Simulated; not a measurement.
## Relativistic treatment of YTl

```
CELL_PARAMETERS angstrom
3.75100 0.00000 0.00000
0.00000 3.75100 0.00000
0.00000 0.00000 3.75100
ATOMIC_POSITIONS crystal
Y 0.50000 0.50000 0.50000
Tl 0.00000 0.00000 0.00000
```

Atom numbers follow the list: Y1, Tl2.

The cell is COD entry 1527195, as deposited and not checked against the literature; nothing was relaxed.

One fixed cell is solved with PBE by full-potential LAPW under different relativistic treatments. Pressure is positive in compression.

Settings: a Γ-centred 11×11×11 k mesh, Fermi–Dirac smearing of 0.08 eV, basis error target 0.25 meV/atom, no spin polarisation.

```
                                             setting  P (GPa)
                                 scalar-relativistic     2.41
                                    non-relativistic        ?
                            with spin–orbit coupling        ?
scalar-relativistic, inner shells corrected to Dirac     2.44
```

What belongs in the row "with spin–orbit coupling", column "P (GPa)"?

1.76.

Fill in "P (GPa)" for the row "non-relativistic".

6.56.

Run times: 4 timed runs behind this (inputs of 2 atoms) needed 25 s to 5.3 min of wall time each, on one thread of Arm Neoverse V2 (where recorded). Some hosts were shared, so the times are rough. The program was a development build.
